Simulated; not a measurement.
**KIO3: relaxation and set-up runs**

Aim: relax KIO3, then run the references that a scan would need.

Computed with an electronic-structure code (DFT PBE, scalar-relativistic, plane waves, PAW, unless a step's input says otherwise).

### 1 The structure to begin with

The structure is trigonal, space group R3 (No. 146). The conventional cell has a = 6.310 Å, b = 6.310 Å, c = 8.037 Å, α = 90.00°, β = 90.00°, γ = 120.00°. K (site symmetry 3) has 9 O at 2.99 to 3.26 Å as nearest neighbours. I (site symmetry 3) is surrounded by 3 O at 1.84 Å. O (site symmetry 1) is surrounded by 1 I at 1.84 Å.

As a file:

```cif
data_structure
_symmetry_space_group_name_H-M 'R3:H'
_symmetry_Int_Tables_number 146
_cell_length_a 6.3102
_cell_length_b 6.3102
_cell_length_c 8.0370
_cell_angle_alpha 90.000
_cell_angle_beta 90.000
_cell_angle_gamma 120.000
_cell_volume 277.15
loop_
_atom_site_label
_atom_site_type_symbol
_atom_site_symmetry_multiplicity
_atom_site_Wyckoff_symbol
_atom_site_fract_x
_atom_site_fract_y
_atom_site_fract_z
_atom_site_occupancy
K1 K 3 a 0.33333 0.66667 0.17246 1
I1 I 3 a 0.33333 0.66667 0.67141 1
O1 O 9 b 0.70242 0.84023 0.89757 1
```

Source of the structure: the Materials Project (structure only).

### 2 A first look at the start

input.yaml reads:

```yaml
crystal:
  lattice:
    - [3.1550989494, 1.8215972278, 2.6789994021]
    - [-3.1550989494, 1.8215972278, 2.6789994021]
    - [0.0, -3.6431944555, 2.6789994021]
  atoms:
    - { symbol: K, position: [0.505789, 0.505789, 0.505789] }
    - { symbol: I, position: [0.004742, 0.004742, 0.004742] }
    - { symbol: O, position: [0.599984, 0.035378, 0.057337] }
    - { symbol: O, position: [0.035378, 0.057337, 0.599984] }
    - { symbol: O, position: [0.057337, 0.599984, 0.035378] }
basis:
  ecutwfc: 520.0
kpoints:
  mp_grid: { grid: [6, 6, 6] }
hamiltonian:
  xc: pbe
  pseudopotentials: { kind: paw }
scf:
  occupations: { method: gaussian, width: 0.1 }
output:
  forces: true
  stress: true
  eigenvalues: true
```

Run with:

```console
> dft run input.yaml --threads 1 --pin off --max-ram 2048MiB --backend cpu --events-out ev --progress --plain --runs-dir out
```

The program printed (excerpt; [...] marks lines left out):

```text
[...]
SCF converged after 7 iterations
Free energy (F): -10750.179469 eV
[...]
E sigma→0 (E₀):  -10750.179469 eV
Fermi energy:    6.152583 eV
[...]
--- Forces (eV/Å), atoms counted from 1 ---
  atom   1  K      0.00000000    -0.00000000    -0.04302022
  atom   2  I      0.00000000    -0.00000000    -0.03320672
  atom   3  O     -0.03147931     0.02769893     0.02541091
  atom   4  O      0.03972763     0.01341242     0.02541091
  atom   5  O     -0.00824832    -0.04111135     0.02541091
[...]
--- Stress (GPa, compression-positive) ---
        0.276540      -0.000000      -0.000000
        0.000000       0.276540       0.000000
       -0.000000       0.000000       0.471632
  P = ⅓ Tr σ = 0.3416 GPa (3.416 kbar)
--- Band table (eV; the first three rows and the last of 40) ---
  k-point 0: bands = ["-42.1558", "-42.1558", "-42.0509", "-42.0509", "-42.0042", "-23.3692", "-15.1187", "-12.1866", "-12.1866", "-6.8561", "-6.8379", "-6.8379", "-4.6598", "-1.2331", "-1.2331", "-1.0209", "3.2538", "3.2538", "3.5052", "3.5052", "3.5060", "3.7525", "9.8448", "11.4247", [...]
[...]
```

It took 25 s on 1 thread of Arm Neoverse N1, shared host; peak memory 0.38 GiB.

Read-out: pressure 0.3 GPa, largest force 0.05 eV/Å, gap on this mesh 2.56 eV.

### 3 Full relaxation

Edit input.yaml of step 2 so:

```diff
@@ -19,3 +19,3 @@
 scf:
-  occupations: { method: gaussian, width: 0.1 }
+  occupations: { method: gaussian, width: 0.02 }
 output:
@@ -24 +24,10 @@
   eigenvalues: true
+  write_density: true
+  write_potential: true
+  elf: true
+  volumetric_format: npy
+relax:
+  adjacent_minimum: "off"
+  f_tol: 0.005
+  max_steps: 80
+  cell: { stress_tol: 0.05 }
```

Run with:

```console
> dft run input.yaml --threads 1 --pin off --max-ram 2048MiB --backend cpu --events-out ev --progress --plain --runs-dir out
```

The program printed:

```text
Warning: RAYON_NUM_THREADS=1 ignored (pool sized by the plan → 1); use --threads N
Engine: dft, aarch64-unknown-linux-gnu
Pseudopotentials: kind: paw
Pseudopotential: K, paw, valence charge 9, recommended cutoff 420 eV (normal), K.paw
Pseudopotential: I, paw, valence charge 17, recommended cutoff 420 eV (normal), I.paw
Pseudopotential: O, paw, valence charge 6, recommended cutoff 420 eV (normal), O.paw
Functional definition: PBE
  parameter kappa = 0.804
  parameter beta = 0.06672455060314922
  exchange = pbe_x(kappa = kappa, mu = beta*pi^2/3)
  correlation = pbe_c(beta = beta)
Crystal: 5 atoms, lattice volume = 92.382 Å³
Basis set: ecut = 520 eV, 2499 PW (Γ), exchange–correlation on 72×72×72 points (8 copies of the dense FFT grid, shifted against one another)
Bands: 27, of which v1, the nominal top of the filled ones, is band 22 counted from 1 (21 counted from 0)
Symmetry: 3 space group operations
Space group: R3 (ITA 146), of the structure as read, at distance tolerance 4.5e-5 Å
k-points: 40 of 216 (time reversal used)
Non-local potential: K, projectors of the file, l = 0: 3, l = 1: 2, l = 2: 2
Non-local potential: I, projectors of the file, l = 0: 2, l = 1: 2, l = 2: 2, l = 3: 2
Non-local potential: O, projectors of the file, l = 0: 2, l = 1: 2, l = 2: 1
PAW form: soft (Blöchl's): semilocal exchange-correlation on the pseudo side does not see the compensation charge
PAW one-centre angular grid: K, 110 points (default); XC on 64 Gauss nodes
PAW one-centre angular grid: I, 590 points (default); XC on 64 Gauss nodes
PAW one-centre angular grid: O, 110 points (default); XC on 64 Gauss nodes
Initial density: superposition of atomic densities (neutral atoms: chi_scale 0, normalization atom), corrected by the library's trained network
Initial wavefunctions: pseudopotential atomic-orbital guess
Functional: x = pbe(κ = 0.804, μ = 0.2195149727645171), c = pbe(β = 0.06672455060314922)
SCF iter   1: F=—  HF=-10750.178186 eV  |F-HF|=—  |Δ(HF+E_count)|=         —  Δρ=2.64e-3  dr2=2.97e-3  ethr=1.77e-3  ⟨swp⟩=7.5  Hψ=6020  notcnv=0
preconditioner: auto → Resta (q_TF=auto, 2.411 Å⁻¹)  ε∞=3.5  [insulator: Δε(μ)=2.558 eV  Ē_g=13.807 eV  σ=0.020 eV  W_gap=1.00  n_scr=20 (ndim 8)  ℏωp=21.9 eV  f_vac=0.106  D(μ)=0.00/eV (n_scr^D=0)  ε∞_Penn≈3.5]
SCF iter   2: F=—  HF=-10750.178892 eV  |F-HF|=—  |Δ(HF+E_count)|=   7.06e-4  Δρ=1.38e-3  dr2=6.13e-4  ethr=6.74e-6  ⟨swp⟩=2.8  Hψ=2568  notcnv=0  defer=40
SCF iter   3: F=—  HF=-10750.179381 eV  |F-HF|=—  |Δ(HF+E_count)|=   4.88e-4  Δρ=3.38e-4  dr2=5.43e-5  ethr=1.39e-6  ⟨swp⟩=2.1  Hψ=1909  notcnv=0  defer=40
SCF iter   4: F=—  HF=-10750.179461 eV  |F-HF|=—  |Δ(HF+E_count)|=   7.99e-5  Δρ=9.28e-5  dr2=7.23e-6  ethr=1.23e-7  ⟨swp⟩=2.0  Hψ=1662  notcnv=0  defer=40
SCF iter   5: F=—  HF=-10750.179469 eV  |F-HF|=—  |Δ(HF+E_count)|=   8.22e-6  Δρ=7.22e-5  dr2=3.78e-6  ethr=1.64e-8  ⟨swp⟩=2.2  Hψ=1665  notcnv=0  defer=40
SCF iter   6: F=—  HF=-10750.179469 eV  |F-HF|=—  |Δ(HF+E_count)|=   8.88e-8  Δρ=1.45e-5  dr2=2.14e-7  ethr=8.59e-9  ⟨swp⟩=2.0  Hψ=1462  notcnv=0  defer=40
SCF iter   7: F=-10750.179469 eV  HF=-10750.179469 eV  |F-HF|=1.34e-8  |Δ(HF+E_count)|=   2.93e-7  Δρ=3.49e-6  dr2=1.16e-8  ethr=2.27e-10  ⟨swp⟩=14.2  Hψ=7908  notcnv=0
SCF 1 converged in 7 iterations: F = -10750.179469 eV  dr2 = 1.16e-8
relax step   1: F+E_penalty+E_count = -10750.17946915 eV  Δ(F+E_penalty+E_count) = +0.000e0 eV  max|allowed force component| = 4.302e-2 eV/Å  Δτ_max = 0.0000 Å  P = +0.342 GPa  Ω = 92.382 Å³  (7 SCF iters, dr2 threshold 1.00e-7 eV, accepted)
Crystal: 5 atoms, lattice volume = 93.694 Å³
Basis set: ecut = 520 eV, 2525 PW (Γ), exchange–correlation on 72×72×72 points (8 copies of the dense FFT grid, shifted against one another)
Initial density: handed on by an earlier stage of this run
Initial wavefunctions: those handed on with the density
iter 1 solved again at ethr=2.40e-5 eV; its pass at ethr=3.10e-3 eV (dr2=1.06e-2 eV) is discarded
SCF iter   1: F=—  HF=-10750.189077 eV  |F-HF|=—  |Δ(HF+E_count)|=         —  Δρ=4.65e-3  dr2=1.07e-2  ethr=2.40e-5  ⟨swp⟩=2.3  Hψ=6156  notcnv=0
preconditioner: auto → Resta (q_TF=auto, 2.405 Å⁻¹)  ε∞=3.5  [insulator: Δε(μ)=2.581 eV  Ē_g=13.764 eV  σ=0.020 eV  W_gap=1.00  n_scr=20 (ndim 8)  ℏωp=21.7 eV  f_vac=0.115  D(μ)=0.00/eV (n_scr^D=0)  ε∞_Penn≈3.5]
SCF iter   2: F=—  HF=-10750.186998 eV  |F-HF|=—  |Δ(HF+E_count)|=   2.08e-3  Δρ=2.32e-3  dr2=2.74e-3  ethr=2.40e-5  ⟨swp⟩=2.0  Hψ=1799  notcnv=0
SCF iter   3: F=—  HF=-10750.186514 eV  |F-HF|=—  |Δ(HF+E_count)|=   4.83e-4  Δρ=6.28e-4  dr2=3.49e-4  ethr=6.22e-6  ⟨swp⟩=2.1  Hψ=1802  notcnv=0
SCF iter   4: F=—  HF=-10750.186447 eV  |F-HF|=—  |Δ(HF+E_count)|=   6.68e-5  Δρ=2.40e-4  dr2=5.91e-5  ethr=7.94e-7  ⟨swp⟩=2.0  Hψ=1759  notcnv=0
SCF iter   5: F=—  HF=-10750.186445 eV  |F-HF|=—  |Δ(HF+E_count)|=   2.51e-6  Δρ=6.93e-5  dr2=4.23e-6  ethr=1.34e-7  ⟨swp⟩=2.0  Hψ=1590  notcnv=0
SCF iter   6: F=-10750.186449 eV  HF=-10750.186449 eV  |F-HF|=1.49e-7  |Δ(HF+E_count)|=   3.71e-6  Δρ=9.68e-6  dr2=9.04e-8  ethr=1.14e-9  ⟨swp⟩=9.3  Hψ=8960  notcnv=0
SCF 2 converged in 6 iterations: F = -10750.186449 eV  dr2 = 9.04e-8
relax step   2: F+E_penalty+E_count = -10750.18644883 eV  Δ(F+E_penalty+E_count) = -6.980e-3 eV  max|allowed force component| = 9.539e-2 eV/Å  Δτ_max = 0.0351 Å  P = -0.034 GPa  Ω = 93.694 Å³  energy of the carried Pulay correction = -8.547e-5 eV  (6 SCF iters, dr2 threshold 5.00e-7 eV, accepted)
Crystal: 5 atoms, lattice volume = 94.490 Å³
Basis set: ecut = 520 eV, 2585 PW (Γ), exchange–correlation on 72×72×72 points (8 copies of the dense FFT grid, shifted against one another)
iter 1 solved again at ethr=9.77e-5 eV; its pass at ethr=3.10e-3 eV (dr2=4.30e-2 eV) is discarded
SCF iter   1: F=—  HF=-10750.202954 eV  |F-HF|=—  |Δ(HF+E_count)|=         —  Δρ=8.07e-3  dr2=4.31e-2  ethr=9.77e-5  ⟨swp⟩=2.1  Hψ=6222  notcnv=0
preconditioner: auto → Resta (q_TF=auto, 2.402 Å⁻¹)  ε∞=3.5  [insulator: Δε(μ)=2.560 eV  Ē_g=13.725 eV  σ=0.020 eV  W_gap=1.00  n_scr=20 (ndim 8)  ℏωp=21.6 eV  f_vac=0.121  D(μ)=0.00/eV (n_scr^D=0)  ε∞_Penn≈3.5]
SCF iter   2: F=—  HF=-10750.192761 eV  |F-HF|=—  |Δ(HF+E_count)|=   1.02e-2  Δρ=3.93e-3  dr2=1.03e-2  ethr=9.77e-5  ⟨swp⟩=2.2  Hψ=1808  notcnv=0
SCF iter   3: F=—  HF=-10750.190209 eV  |F-HF|=—  |Δ(HF+E_count)|=   2.55e-3  Δρ=7.90e-4  dr2=6.90e-4  ethr=2.33e-5  ⟨swp⟩=3.0  Hψ=1871  notcnv=0
SCF iter   4: F=—  HF=-10750.190173 eV  |F-HF|=—  |Δ(HF+E_count)|=   3.61e-5  Δρ=5.73e-4  dr2=2.87e-4  ethr=1.57e-6  ⟨swp⟩=2.0  Hψ=1865  notcnv=0
SCF iter   5: F=—  HF=-10750.190164 eV  |F-HF|=—  |Δ(HF+E_count)|=   8.94e-6  Δρ=1.59e-4  dr2=1.56e-5  ethr=6.51e-7  ⟨swp⟩=2.0  Hψ=1459  notcnv=0
SCF iter   6: F=—  HF=-10750.190182 eV  |F-HF|=—  |Δ(HF+E_count)|=   1.77e-5  Δρ=2.64e-5  dr2=5.61e-7  ethr=3.54e-8  ⟨swp⟩=2.0  Hψ=1720  notcnv=0
SCF iter   7: F=-10750.190183 eV  HF=-10750.190183 eV  |F-HF|=1.09e-7  |Δ(HF+E_count)|=   8.17e-7  Δρ=8.33e-6  dr2=4.12e-8  ethr=1.14e-9  ⟨swp⟩=12.0  Hψ=8858  notcnv=0
SCF 3 converged in 7 iterations: F = -10750.190183 eV  dr2 = 4.12e-8
relax step   3: F+E_penalty+E_count = -10750.19018296 eV  Δ(F+E_penalty+E_count) = -3.734e-3 eV  max|allowed force component| = 8.265e-2 eV/Å  Δτ_max = 0.0790 Å  P = +0.062 GPa  Ω = 94.490 Å³  energy of the carried Pulay correction = -1.367e-4 eV  (7 SCF iters, dr2 threshold 5.00e-7 eV, accepted)
[... 10 lines left out ...]
relax step   4: F+E_penalty+E_count = -10750.19165052 eV  Δ(F+E_penalty+E_count) = -1.468e-3 eV  max|allowed force component| = 6.057e-2 eV/Å  Δτ_max = 0.0130 Å  P = +0.013 GPa  Ω = 95.099 Å³  energy of the carried Pulay correction = -1.757e-4 eV  (6 SCF iters, dr2 threshold 5.00e-7 eV, accepted)
[... 10 lines left out ...]
relax step   5: F+E_penalty+E_count = -10750.19191031 eV  Δ(F+E_penalty+E_count) = -2.598e-4 eV  max|allowed force component| = 1.183e-2 eV/Å  Δτ_max = 0.0146 Å  P = -0.024 GPa  Ω = 95.293 Å³  energy of the carried Pulay correction = -1.880e-4 eV  (6 SCF iters, dr2 threshold 2.29e-7 eV, accepted)
[... 11 lines left out ...]
relax step   6: F+E_penalty+E_count = -10750.19201677 eV  Δ(F+E_penalty+E_count) = -1.065e-4 eV  max|allowed force component| = 4.260e-2 eV/Å  Δτ_max = 0.0095 Å  P = -0.089 GPa  Ω = 95.356 Å³  energy of the carried Pulay correction = -1.920e-4 eV  (7 SCF iters, dr2 threshold 8.75e-9 eV, accepted)
[... 9 lines left out ...]
relax step   7: F+E_penalty+E_count = -10750.19207826 eV  Δ(F+E_penalty+E_count) = -6.149e-5 eV  max|allowed force component| = 3.809e-4 eV/Å  Δτ_max = 0.0039 Å  P = +0.001 GPa  Ω = 95.314 Å³  energy of the carried Pulay correction = -1.894e-4 eV  (5 SCF iters, dr2 threshold 1.13e-7 eV, accepted)
Initial wavefunctions: pseudopotential atomic-orbital guess (no wavefunctions were taken with the density)
iter 1 solved again at ethr=8.02e-7 eV; its pass at ethr=3.10e-3 eV (dr2=3.53e-4 eV) is discarded
SCF iter   1: F=—  HF=-10750.190267 eV  |F-HF|=—  |Δ(HF+E_count)|=         —  Δρ=2.36e-4  dr2=1.09e-6  ethr=8.02e-7  ⟨swp⟩=3.0  Hψ=8927  notcnv=0
preconditioner: auto → Resta (q_TF=auto, 2.399 Å⁻¹)  ε∞=3.5  [insulator: Δε(μ)=2.600 eV  Ē_g=13.698 eV  σ=0.020 eV  W_gap=1.00  n_scr=20 (ndim 8)  ℏωp=21.5 eV  f_vac=0.125  D(μ)=0.00/eV (n_scr^D=0)  ε∞_Penn≈3.5]
SCF iter   2: F=—  HF=-10750.191748 eV  |F-HF|=—  |Δ(HF+E_count)|=   1.48e-3  Δρ=1.19e-4  dr2=3.03e-7  ethr=2.47e-9  ⟨swp⟩=2.0  Hψ=1758  notcnv=0
SCF iter   3: F=—  HF=-10750.192234 eV  |F-HF|=—  |Δ(HF+E_count)|=   4.86e-4  Δρ=1.95e-5  dr2=1.28e-7  ethr=6.89e-10  ⟨swp⟩=2.0  Hψ=1760  notcnv=0
SCF iter   4: F=—  HF=-10750.192241 eV  |F-HF|=—  |Δ(HF+E_count)|=   7.58e-6  Δρ=1.85e-6  dr2=3.25e-9  ethr=2.92e-10  ⟨swp⟩=2.0  Hψ=1400  notcnv=0
SCF iter   5: F=—  HF=-10750.192241 eV  |F-HF|=—  |Δ(HF+E_count)|=  2.64e-10  Δρ=8.10e-7  dr2=6.03e-10  ethr=7.39e-12  ⟨swp⟩=2.0  Hψ=1694  notcnv=0
SCF iter   6: F=-10750.192241 eV  HF=-10750.192241 eV  |F-HF|=8.00e-11  |Δ(HF+E_count)|=   5.18e-9  Δρ=1.94e-7  dr2=3.38e-11  ethr=1.00e-12  ⟨swp⟩=5.8  Hψ=6382  notcnv=0
SCF 8 converged in 6 iterations: F = -10750.192241 eV  dr2 = 3.38e-11
relax step   8: F+E_penalty+E_count = -10750.19224138 eV  Δ(F+E_penalty+E_count) = -1.631e-4 eV  max|allowed force component| = 3.464e-4 eV/Å  Δτ_max = 0.0000 Å  P = +0.002 GPa  Ω = 95.314 Å³  stress off target by 5.42e-3 GPa  SCF on the basis re-selected at this cell (its energy is not comparable with the rows above)  (6 SCF iters)
basis re-selected at this cell: Δ(F+E_penalty+E_count) = -1.631e-4 eV, ΔP = +0.001 GPa vs the last step (what re-selecting the basis moved, of the pressure what is left beyond the Pulay correction that the steps carried, after the strain that the cell walked since its last selection, with what the two solves' SCF thresholds leave and, on support functions, any second-order correction that the steps lacked; it is no measure of the basis error at this ecutwfc). This SCF's stress stands 5.42e-3 GPa from its target on what of the cell is left free (relax.cell.stress_tol is 5.00e-2 GPa) and its largest allowed force component is 3.46e-4 eV/Å (relax.f_tol is 5.00e-3 eV/Å): within both
SCF converged after 6 iterations
Free energy (F): -10750.192241 eV
Harris-Foulkes:  -10750.192241 eV  (|F-HF|=8.00e-11)
Internal energy: -10750.192241 eV  (E = F + TS)
E sigma→0 (E₀):  -10750.192241 eV
Fermi energy:    5.878191 eV
--- Per-component energies (eV) ---
  E_band       = -573.387066
  E_kinetic    = 967.538214
  E_local      = -4069.056179  (includes V_loc(G=0)·N_el)
  E_nonlocal   = 65.456948
  E_hartree    = 1793.597991
  E_xc         = -484.589389
  E_vxc        = -575.830993  (∫ρ·V_xc dr)
  E_paw        = -6070.140161  (= ΣΔE_a)
  E_vpaw       = -548.693346  (= ΣTr[D̂ρ^β])
  E_aug_tail   = 0.002196  (compensation charges beyond the density's cutoff)
  E_ewald      = -2953.001861
  E_smearing   = -0.000000  (= −TS)
  E_closure    = -0.000000  (closes the sum)
  Σ components = -10750.192241   (vs F -10750.192241, Δ=0.00e0)
--- Forces (eV/Å), atoms counted from 1 ---
  atom   1  K     -0.00000000    -0.00000000    -0.00016225
  atom   2  I     -0.00000000     0.00000000     0.00005713
  atom   3  O      0.00011081    -0.00033605     0.00003352
  atom   4  O     -0.00034644     0.00007206     0.00003352
  atom   5  O      0.00023562     0.00026399     0.00003352
  max |Σ_I F_I| component: 4.56e-6 eV/Å
--- Stress (GPa, compression-positive) ---
       -0.000352       0.000000       0.000000
       -0.000000      -0.000352       0.000000
        0.000000       0.000000       0.005422
  P = ⅓ Tr σ = 0.0016 GPa (0.016 kbar)
--- Band table (eV; the first three rows and the last of 40) ---
  k-point 0: bands = ["-42.4805", "-42.4805", "-42.3751", "-42.3751", "-42.3298", "-23.6729", "-15.4013", "-12.5453", "-12.5453", "-7.1640", "-7.1410", "-7.1410", "-5.1055", "-1.4022", "-1.4022", "-1.1911", "2.8666", "2.8666", "3.1440", "3.1809", "3.1809", "3.4663", "9.3618", "10.9174", "10.9174", "11.3889", "12.1941"]
  k-point 1: bands = ["-42.4805", "-42.4804", "-42.3751", "-42.3750", "-42.3298", "-23.6722", "-15.3682", "-12.5976", "-12.5433", "-7.1670", "-7.1420", "-7.1410", "-5.3183", "-1.4642", "-1.3763", "-0.6389", "2.8026", "2.8065", "2.9938", "3.1686", "3.3124", "3.4426", "9.5454", "10.4632", "10.8103", "11.3797", "12.3048"]
  k-point 2: bands = ["-42.4805", "-42.4803", "-42.3751", "-42.3750", "-42.3299", "-23.6708", "-15.2979", "-12.7066", "-12.5393", "-7.1756", "-7.1438", "-7.1419", "-5.6526", "-1.4297", "-1.3227", "0.2422", "2.6532", "2.6922", "2.9985", "3.1455", "3.3761", "3.3862", "9.1193", "10.3595", "10.6388", "11.4880", "12.5756"]
  k-point 39: bands = ["-42.4802", "-42.4802", "-42.3749", "-42.3749", "-42.3299", "-23.6655", "-14.9749", "-12.7946", "-12.7946", "-7.3965", "-7.1907", "-7.1907", "-7.0248", "0.4527", "0.4527", "0.4902", "2.1167", "2.1167", "3.5435", "3.5435", "3.8573", "4.5781", "7.1784", "7.1784", "8.2684", "12.1965", "13.7907"]
--- Relaxed structure (7 steps of the walk, 7 accepted, 1 SCFs on fresh bases) ---
  F+E_penalty+E_count = -10750.19224138 eV   max|allowed force component| = 3.464e-4 eV/Å   (the final SCF, on the basis selected at the relaxed cell)
  cell:  # Å, volume = 95.3142 Å³
    - [3.1484544499837592, 1.8177610242466669, 2.775698985098247]
    - [-3.1484544499837592, 1.8177610242466669, 2.775698985098247]
    - [1.346456712243386e-19, -3.635522048441529, 2.775698985132173]
  atoms:
    - { symbol: K, position: [0.4901167897554766, 0.4901167897554766, 0.4901167897554766] }
    - { symbol: I, position: [0.004356261164287162, 0.004356261164287163, 0.004356261164287164] }
    - { symbol: O, position: [0.6031594521614538, 0.052926915133561486, 0.052670581785220494] }
    - { symbol: O, position: [0.0529269151335614, 0.05267058178522055, 0.6031594521614542] }
    - { symbol: O, position: [0.05267058178522055, 0.603159452161454, 0.05292691513356135] }
```

Run time: 4.1 min. Hardware: 1 thread of Arm Neoverse N1, shared host; peak memory 0.43 GiB.

The steps of the relaxation:

| step | energy from step 1 (eV/cell) | largest force component (eV/Å) | pressure (GPa) | volume (Å³) |
| --- | --- | --- | --- | --- |
| 1 | 0.0000 | 0.0430 | 0.34 | 92.38 |
| 2 | -0.0070 | 0.0954 | -0.03 | 93.69 |
| 3 | -0.0107 | 0.0827 | 0.06 | 94.49 |
| 4 | -0.0122 | 0.0606 | 0.01 | 95.10 |
| 5 | -0.0124 | 0.0118 | -0.02 | 95.29 |
| 6 | -0.0125 | 0.0426 | -0.09 | 95.36 |
| 7 | -0.0126 | 0.0004 | 0.00 | 95.31 |
| 8 | -0.0128 | 0.0003 | 0.00 | 95.31 |

Step 1 is the start. Step 8 repeats the geometry before it on a plane-wave basis chosen anew for that cell, so its energy need not be comparable with the rows above.

Lengths and angles in the start's conventional setting:

|  | before | after | change |
| --- | --- | --- | --- |
| a (Å) | 6.310 | 6.297 | -0.2 % |
| b (Å) | 6.310 | 6.297 | -0.2 % |
| c (Å) | 8.037 | 8.327 | +3.6 % |
| volume (Å³/atom) | 18.48 | 19.06 | +3.2 % |
| shortest distance (Å) | 1.842 | 1.840 | -0.1 % |
| space group (0.01 Å) | R3 | R3m | changed |

Forces and stress were held to the start's 3 operations: a distortion of lower symmetry was not tested.

The maps below are laid out on this run's own conventional cell (a, b, c = 6.297, 6.297, 8.327 Å).

Density in a lattice plane of the grid's cell (edges 6.30 and 8.33 Å, at 0.333 of the third edge), which holds K and I.

Ten even steps from ' ' (0.01 e/Å³) to '@' (17.03 e/Å³):
```
    ..::..                          
    ::--::              ..          
    ......            ::::::        
                      ::::::        
                        ..          
                                    
                                    
                                    
                                    
                                    
                                    
                      ::--::        
                    ..**@@**..      
                      ==##==        
                        ..          
                                    
                                    
                                    
                                    
                                    
```
Columns run along the first of these edges and rows up along the second, over one cell in 18 and 20 even steps from the bottom left corner. Atoms in the plane (fractional): K at (0.67, 0.82), I at (0.67, 0.34).

ELF in the same plane.

Ten even steps from ' ' (0.00) to '@' (0.87):
```
**@@@@@@@@@@**..    ==##%%##==    ..
##@@%%**%%@@##..  --%%@@@@@@@@--  ..
++%%@@@@@@@@++    ##@@@@##@@@@**    
::++##%%##++..    ##@@@@##@@@@**    
    ..::..        --%%@@@@@@%%--    
..            ..    ::++##**::    ..
==::      ::==++==..          ..==++
##==..  ..==####**--          --**##
##==..    ==####++::    ..    ::++##
==::      ::====::  ::##%%##::  ::==
                  --##%%%%%%##--    
                ..++##**++**##++..  
..          ..::--==++--==::++==--::
++::      --++**++++==--::--==++++**
##--      --##%%##**==========**##%%
**::      ::**%%%%**==------==**##%%
--          --****==::......::==****
              ..::::          ::::..
  ..::--::..                        
--**%%%%%%**--                      
```
Columns run along the first of these edges and rows up along the second, over one cell in 18 and 20 even steps from the bottom left corner. Atoms in the plane (fractional): K at (0.67, 0.82), I at (0.67, 0.34).

Both are smooth fields of the valence electrons: close to the nuclei they are not physical.

Outside the cores ELF peaks at 0.87 beside O, off the lines to its neighbours, 0.6 Å from O; 0.83 beside I, off the lines to its neighbours, 1.2 Å from I.

(Continued in part 2 of 2.)
